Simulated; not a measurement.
Input file:

```yaml
crystal:
  lattice:
    - [-3.70208261, 3.70208261, 3.70208261]
    - [3.70208261, -3.70208261, 3.70208261]
    - [3.70208261, 3.70208261, -3.70208261]
  atoms:
    - { symbol: Mn, position: [0.0, 0.0, 0.0] }
    - { symbol: Al, position: [0.30488384, 0.11970564, 0.8148218] }
    - { symbol: Al, position: [0.69511616, 0.88029436, 0.1851782] }
    - { symbol: Al, position: [0.69511616, 0.50993797, 0.8148218] }
    - { symbol: Al, position: [0.30488384, 0.49006203, 0.1851782] }
    - { symbol: Al, position: [0.11970564, 0.8148218, 0.30488384] }
    - { symbol: Al, position: [0.88029436, 0.1851782, 0.69511616] }
    - { symbol: Al, position: [0.50993797, 0.8148218, 0.69511616] }
    - { symbol: Al, position: [0.49006203, 0.1851782, 0.30488384] }
    - { symbol: Al, position: [0.8148218, 0.30488384, 0.11970564] }
    - { symbol: Al, position: [0.1851782, 0.69511616, 0.88029436] }
    - { symbol: Al, position: [0.8148218, 0.69511616, 0.50993797] }
    - { symbol: Al, position: [0.1851782, 0.30488384, 0.49006203] }
basis:
  ecutwfc: 420
kpoints:
  mp_grid: { grid: [8, 8, 8] }
hamiltonian:
  xc: pbe
scf:
  occupations: { method: gaussian, width: 0.1 }
output:
  forces: true
  stress: true
  eigenvalues: true
  populations: true
```

Launched with
```bash
dft run input.yaml --threads 4 --pin off --max-ram 10240MiB --backend cpu --events-out ev --progress --plain --runs-dir out
```

Level of theory: DFT PBE, scalar-relativistic, plane waves, PAW.

From the run's log, abridged (final results; tables in files aren't shown):

```
SCF 1 converged in 7 iterations: F = -10350.062565 eV  dr2 = 1.45e-8
SCF converged after 7 iterations
Free energy (F): -10350.062565 eV
Harris-Foulkes:  -10350.062565 eV  (|F-HF|=1.10e-8)
Internal energy: -10350.046482 eV  (E = F + TS)
E sigma→0 (E₀):  -10350.054523 eV
Entropy (-TS):   -0.016083 eV (-1.237 meV/atom)
Fermi energy:    8.700278 eV
--- Per-component energies (eV) ---
  E_band       = -173.028101
  E_kinetic    = 592.019531
  E_local      = -3336.068562  (includes V_loc(G=0)·N_el)
  E_nonlocal   = 364.173676
  E_hartree    = 1525.156384
  E_xc         = -595.397765
  E_vxc        = -499.508816  (∫ρ·V_xc dr)
  E_paw        = -6909.320312  (= ΣΔE_a)
  E_vpaw       = -343.963701  (= ΣTr[D̂ρ^β])
  E_aug_tail   = -0.000033  (compensation charges beyond the density's cutoff)
  E_ewald      = -1990.609401
  E_smearing   = -0.016083  (= −TS)
--- Forces (eV/Å), atoms counted from 1 ---
  atom   1  Mn     0.00000000     0.00000000     0.00000000
  atom   2  Al    -0.02406896     0.00000000     0.05690841
  atom   3  Al     0.02406896     0.00000000    -0.05690841
  atom   4  Al    -0.02406896     0.00000000    -0.05690841
  atom   5  Al     0.02406896     0.00000000     0.05690841
  atom   6  Al     0.00000000     0.05690841    -0.02406896
  atom   7  Al     0.00000000    -0.05690841     0.02406896
  atom   8  Al     0.00000000    -0.05690841    -0.02406896
  atom   9  Al     0.00000000     0.05690841     0.02406896
  atom  10  Al     0.05690841    -0.02406896     0.00000000
  atom  11  Al    -0.05690841     0.02406896     0.00000000
  atom  12  Al    -0.05690841    -0.02406896     0.00000000
  atom  13  Al     0.05690841     0.02406896     0.00000000
--- Stress (GPa, compression-positive) ---
        2.776488       0.000000       0.000000
        0.000000       2.776488       0.000000
        0.000000       0.000000       2.776488
  P = ⅓ Tr σ = 2.7765 GPa (27.765 kbar)
--- Band table (eV; the first three rows and the last of 35) ---
  k-point 0: bands = ["-70.0650", "-38.8464", "-38.8464", "-38.8464", "-2.3750", "2.3613", "2.3613", "2.3613", "2.6697", "2.6697", "2.6697", "2.9981", "2.9981", "2.9981", "3.4198", "3.4198", "3.7872", "6.7948", "6.7948", "7.7166", "7.7166", "7.7166", "7.8198", "7.8198", "7.8198", "8.8825", "9.9643", "9.9643", "11.7931", "11.7931", "11.8176", "12.4789", "12.4789", "12.4789", "12.5594", "12.5594", "12.5594", "13.2057", "13.2057"]
  k-point 1: bands = ["-70.0650", "-38.8464", "-38.8464", "-38.8464", "-2.2908", "1.5758", "1.9626", "2.0402", "2.4844", "2.5382", "2.9376", "2.9895", "3.2093", "3.4735", "3.8751", "4.0952", "4.3722", "6.3123", "6.5321", "7.3890", "7.6032", "7.8072", "7.8229", "7.9305", "7.9768", "9.4272", "10.1355", "10.2626", "10.8208", "11.0173", "11.5118", "11.6098", "12.0248", "12.0810", "12.2807", "12.5509", "13.0260", "13.0727", "13.1036"]
  k-point 2: bands = ["-70.0650", "-38.8464", "-38.8464", "-38.8464", "-2.0388", "0.5824", "1.5869", "1.6690", "2.1562", "2.1784", "3.1337", "3.2430", "4.0007", "4.3037", "4.5851", "4.8861", "5.4728", "5.6905", "5.8257", "7.3543", "7.3976", "7.7498", "7.7642", "8.1008", "8.1179", "9.4569", "9.6846", "9.9007", "10.1165", "10.4724", "11.0961", "11.3627", "11.4825", "11.6710", "11.8057", "12.4085", "12.7582", "13.1630", "13.2337"]
  k-point 34: bands = ["-70.0650", "-38.8464", "-38.8464", "-38.8464", "0.0406", "0.0406", "0.0406", "0.4435", "0.6280", "0.6280", "4.7883", "4.8847", "4.8847", "4.8847", "5.4283", "5.4283", "5.4283", "7.0596", "7.0596", "7.1205", "7.7248", "7.7248", "7.7248", "10.1136", "10.1136", "10.1136", "10.2097", "10.2097", "10.2097", "10.3096", "10.3096", "10.3096", "10.9533", "10.9533", "10.9533", "11.0708", "11.0708", "11.1765", "11.2323"]
--- Löwdin populations: 13 sites ---
  site symbol q [e]
     0     Mn     14.7300
     1     Al      2.9758
     2     Al      2.9758
     3     Al      2.9758
     4     Al      2.9758
     5     Al      2.9758
     6     Al      2.9758
     7     Al      2.9758
     8     Al      2.9758
     9     Al      2.9758
    10     Al      2.9758
    11     Al      2.9758
    12     Al      2.9758
  spilling = 0.010997 (of n_electrons = 51.000000)
```

The run converged.

Time: 11 s on 4 threads of Intel(R) Xeon(R) Processor @ 2.70GHz, with other jobs on the host, peak memory 0.71 GiB.

Spin polarisation was left out, and a magnetic state may lie lower.